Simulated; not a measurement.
Step by step: NaTiS₂, relaxation of cell and atoms

The calculation used an electronic-structure code, DFT, PBE, PAW with the program's default frozen-core files, scalar-relativistic.

Command: `dft run input.yaml --threads 1 --pin off --max-ram 3072MiB --backend cpu --events-out ev --progress --plain --runs-dir out` The run took 68 s on 1 thread of Arm Neoverse V1, with other jobs on the host.

```yaml
crystal:
  lattice:
    - [1.7345, 1.0014140419, 6.86]
    - [-1.7345, 1.0014140419, 6.86]
    - [0.0, -2.0028280838, 6.86]
  atoms:
    - { symbol: Na, position: [0.5, 0.5, 0.5] }
    - { symbol: Ti, position: [0.0, 0.0, 0.0] }
    - { symbol: S, position: [0.274, 0.274, 0.274] }
    - { symbol: S, position: [0.726, 0.726, 0.726] }
kpoints:
  mp_grid: { grid: [11, 11, 11] }
scf:
  occupations: { method: fermi_dirac, width: 0.05 }
hamiltonian:
  xc: pbe
  pseudopotentials: { kind: paw }
output:
  forces: true
  stress: true
  efg: { contact_densities: true }
  write_density: true
  write_potential: true
  elf: true
  volumetric_format: npy
relax:
  f_tol: 0.005
  max_steps: 80
  cell: {}
```

Spin polarisation is left out, and whether a magnetic state lies lower isn't shown here.

The geometry is COD entry 1538532, unchecked; take it as a test cell.

The cutoff is 420 eV; energies and pressures of the walk include the program's estimate of the Pulay term.

Each frame lists the cell vectors (Å), then Cartesian positions (Å) and forces (eV/Å). Free energies count from the first step, -5794.9147 eV.

The walk took 5 evaluations in all; steps that aren't listed are left out.

Step 1: E = 0.0 meV, P = 11.81 GPa

```
cell 1.7345 1.0014 6.8600 -1.7345 1.0014 6.8600 0.0000 -2.0028 6.8600
Na    0.0000    0.0000   10.2900     0.000   0.000   0.000
Ti    0.0000    0.0000    0.0000     0.000   0.000   0.000
S     0.0000    0.0000    5.6389     0.000   0.000  -3.317
S     0.0000    0.0000   14.9411     0.000   0.000   3.317
```

Step 2:

```
cell 1.7342 1.0013 6.9213 -1.7342 1.0013 6.9213 0.0000 -2.0025 6.9213
Na    0.0000    0.0000   10.3820
Ti    0.0000    0.0000    0.0000
S     0.0000    0.0000    5.4888
S     0.0000    0.0000   15.2751
```

Step 3: E = -768.1 meV, P = 0.40 GPa

```
cell 1.7641 1.0185 6.7655 -1.7641 1.0185 6.7655 0.0000 -2.0371 6.7655
Na    0.0000    0.0000   10.1482     0.000   0.000   0.000
Ti    0.0000    0.0000    0.0000     0.000   0.000   0.000
S     0.0000    0.0000    5.3462     0.000   0.000  -0.151
S     0.0000    0.0000   14.9502     0.000   0.000   0.151
```

**Question.** Give the energy and forces of step 2.

**Answer.** E = -735.9 meV, P = 1.76 GPa
```
Na    0.0000    0.0000   10.3820     0.000   0.000   0.000
Ti    0.0000    0.0000    0.0000     0.000   0.000   0.000
S     0.0000    0.0000    5.4888     0.000   0.000  -0.338
S     0.0000    0.0000   15.2751     0.000   0.000   0.338
```

**Question.** How does the relaxation end?

**Answer.** It converges, with a = 3.533 Å, b = 3.533 Å, c = 20.240 Å, α = 90.00°, β = 90.00°, γ = 120.00° (conventional cell, space group R-3m). The last solve (on a basis chosen afresh for the final cell, so its energy is not quite comparable) gives E = -770.3 meV, P = 0.02 GPa:
```
cell 1.7665 1.0199 6.7466 -1.7665 1.0199 6.7466 0.0000 -2.0397 6.7466
Na    0.0000    0.0000   10.1200     0.000   0.000   0.000
Ti    0.0000    0.0000    0.0000     0.000   0.000   0.000
S     0.0000    0.0000    5.3180     0.000   0.000   0.000
S     0.0000    0.0000   14.9219     0.000   0.000   0.000
```
